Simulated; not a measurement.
## HCl on several surfaces: where does it stick?

Plane-wave DFT, PBE+D3(BJ), scalar-relativistic PAW potentials, cutoff 420 eV, no spin-orbit coupling; no spin polarisation. One HCl on the relaxed slab of each surface, relaxed from 2 starts; the lowest end is kept. E_ads counts from the clean slab and the free molecule, negative is bound, no zero-point or thermal terms.

```tsv
surface	area per molecule (Å²)	slab thickness (Å)
Ru (P6_3/mmc)(001), top plane Ru	25	6.4
Au (Fm-3m)(100), top plane Au	34	6.2
Si (Fd-3m)(110), top plane Si closed with H	42	5.8
TiO₂ (P4_2/mnm)(110), top plane O	39	5.8
```

Order the surfaces by binding, and say what becomes of the molecule.

| surface | E_ads (eV) | ends as | lowest atom over the slab (Å) |
| --- | --- | --- | --- |
| Ru (P6_3/mmc)(001), top plane Ru | -2.32 | Cl + H | 1.02 |
| TiO₂ (P4_2/mnm)(110), top plane O | -0.99 | Cl + H | 0.58 |
| Au (Fm-3m)(100), top plane Au | -0.31 | one piece | 2.00 |
| Si (Fd-3m)(110), top plane Si closed with H | -0.17 | one piece | 1.41 |

What does that mean for selective growth or etching at 500 K?

Where it stays in one piece the residence time is τ = 10⁻¹³ s × exp(−E_ads/k_BT): Au (Fm-3m)(100), top plane Au 10^-10 s, Si (Fd-3m)(110), top plane Si closed with H 10^-11 s. Where it came apart without a barrier in the relaxation, the energy is that of a reaction, and the way back is recombination. The spread of 2.15 eV between the strongest and the weakest surface is 50 k_BT, which favours Ru (P6_3/mmc)(001), top plane Ru. Selectivity in a process also hangs on barriers, coverage, defects and the groups that really cover the surface; few starts were tried, so lower ends can exist.

Spin-orbit coupling, left out, matters for the members with heavy elements. Slabs are thin, meshes coarse (errors of a tenth or two of an eV), and their faces ideal or simply closed, not reconstructed as in a reactor.

Cost: about 350 core-minutes for the runs cited, on Arm Neoverse N1, Intel Xeon Platinum 8488C (Sapphire Rapids), Intel Xeon 6975P-C (Granite Rapids) and other processors (shared hosts).